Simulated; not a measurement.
NbRu: the change of pressure and energy less free atoms with volume per atom

Results calculated with an electronic-structure code, not measured. Periodic Kohn-Sham DFT of a crystal at fixed atoms; pressure and stress are positive in compression; the energy is the free energy less that of spherical unpolarised free atoms; site moments are those in the method's own spheres, positive along +z.

Cell of the first row (space group Pm-3m, No. 221):
```
CELL_PARAMETERS angstrom
3.13000 0.00000 0.00000
0.00000 3.13000 0.00000
0.00000 0.00000 3.13000
ATOMIC_POSITIONS crystal
Nb 0.00000 0.00000 0.00000
Ru 0.50000 0.50000 0.50000
```

Settings of every row: method all-electron LAPW; functional PBE; relativity scalar; k mesh 10x10x10; filling fermi-dirac; smearing width 0.05 eV; basis error target 0.25 meV/atom; nucleus gaussian.

Atom start moment: 0 on all atoms.

```
row  volume per atom (Å³)  pressure (GPa)  energy less free atoms (eV/atom)
  1                15.332          10.645                           -9.8561
  2                15.736               ?                                 ?
  3                16.139          -2.191                           -9.8759
  4                16.543          -7.433                           -9.8637
  5                16.946         -12.007                           -9.8391
```

Question: what pressure and energy less free atoms should row 2 give?

Worked fit of pressure. Take u = (V_r/V)^(2/3) − 1 with V_r = 16.341 Å³ an atom, which is twice the finite (Eulerian) strain; such expansions in the strain, on which the Birch-Murnaghan equation of state is built, carry the rest volume and the bulk modulus. The shown rows have u = 0.04341, 0.00833, -0.00816, -0.02395. Least squares give pressure = −4.9022 + 318.44 × u + 914.32 × u² GPa; a straight line predicts inner rows, each left out in turn, worse (root mean square 0.63 against 0.014 GPa). The rows lie off it by 0.001, -0.005, 0.007, -0.003 (root mean square 0.0046 GPa). The pressure vanishes at u = 0.0148, or V = 15.99 Å³ an atom, and there the bulk modulus at fixed shape and fractions is B = −V dP/dV = (2/3)(1 + u) dP/du = 234 GPa. The withheld row has u = 0.02547, so the fit gives −4.9022 + 318.44 × (0.02547) + 914.32 × (0.02547)² = 3.802 GPa.

The calculation gave 3.803 GPa. The fit lies 0.001 GPa (0.0044 % of the column's range) below it, one unit of the last digit.

Worked fit of energy less free atoms. Take u = (V_r/V)^(2/3) − 1 with V_r = 16.341 Å³ an atom, which is twice the finite (Eulerian) strain; such expansions in the strain, on which the Birch-Murnaghan equation of state is built, carry the rest volume and the bulk modulus. The shown rows have u = 0.04341, 0.00833, -0.00816, -0.02395. Least squares give energy less free atoms = −9.87146 − 0.7448 × u + 25.307 × u² eV/atom; a straight line predicts inner rows, each left out in turn, worse (root mean square 0.017 against 1.3e-05 eV/atom). All shown rows lie on it to the printed digit. Its lowest point lies at u = 0.0147, or V = 15.99 Å³ an atom, and the curvature there gives the bulk modulus at fixed shape and fractions, B = (4/9)(1 + u)² E″(u)/V = 232 GPa. The withheld row has u = 0.02547, so the fit gives −9.87146 − 0.7448 × (0.02547) + 25.307 × (0.02547)² = -9.8740 eV/atom.

The calculation gave -9.8741 eV/atom. The fit lies 0.0001 eV/atom (0.27 % of the column's range) above it, one unit of the last digit.

Cost: 5 timed runs behind this (inputs of 2 atoms) needed 12 to 17 s of wall time each (median 13 s), on one thread (processor not recorded). The program was a development build.
